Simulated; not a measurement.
# C and its substituted relatives

These are results of an electronic-structure code, DFT PBE, scalar-relativistic, plane waves, PAW, not measurements. Settings: 420 eV cutoff, 18×18×6 k-mesh, Gaussian smearing of 0.10 eV, no spin polarisation.

Starting point, cell and atoms relaxed:

```
C
1.0
     1.23329   -2.13605    0.00000
     1.23329    2.13605    0.00000
     0.00000    0.00000    8.52753
C
4
Cartesian
  1.2333 1.7800 6.3961
  1.2333 -0.3560 2.1314
  1.2333 -1.7800 2.1314
  1.2333 0.3560 6.3961
```

Each substitution replaces an element on all its sites; cell and atoms are then relaxed within the symmetry of the start. The crystals needn't be the stable forms of their compositions. Lengths are those of the primitive cell. Mesh and smearing follow each crystal's size and gap, and all runs are without spin polarisation.

Spin-orbit coupling is left out, which matters for the bands and energies of heavy elements.

Task: Give the relaxed structure after C→Sn.

Result:
```
Sn
1.0
     2.92099   -3.78431    0.00000
     2.92099    3.78431    0.00000
     0.00000    0.00000    5.80271
Sn
4
Cartesian
  2.9210 3.3477 4.3520
  2.9210 -0.4366 1.4507
  2.9210 -3.3477 1.4507
  2.9210 0.4366 4.3520
```
It takes space group Fmmm (No. 69, orthorhombic). The conventional cell has a = 5.803 Å, b = 5.842 Å, c = 7.569 Å, α = 90.00°, β = 90.00°, γ = 90.00°. Sn (site symmetry mm2) is surrounded by 5 Sn at 2.91 to 3.05 Å.

Task: Give the relaxed structure after C→Ge.

Result:
```
Ge
1.0
     2.55764   -3.29780    0.00000
     2.55764    3.29780    0.00000
     0.00000    0.00000    5.06826
Ge
4
Cartesian
  2.5576 2.9106 3.8012
  2.5576 -0.3872 1.2671
  2.5576 -2.9106 1.2671
  2.5576 0.3872 3.8012
```
The structure is orthorhombic, space group Fmmm (No. 69). The conventional cell has a = 5.068 Å, b = 5.115 Å, c = 6.596 Å, α = 90.00°, β = 90.00°, γ = 90.00°. Ge (site symmetry mm2) is surrounded by 5 Ge at 2.52 to 2.67 Å.

Cost: 4 of the runs behind this (PBE cell relaxation; inputs of 4 atoms) needed 24 s to 6.2 min of wall time each, on one thread of AMD EPYC 7R43 (Zen 3) or Arm Neoverse V2. Launch command: `dft run input.yaml --threads 1 --pin off --max-ram 2560MiB --backend cpu --events-out ev --progress --plain --runs-dir out`. The hosts were shared with other jobs. The program was a development build.
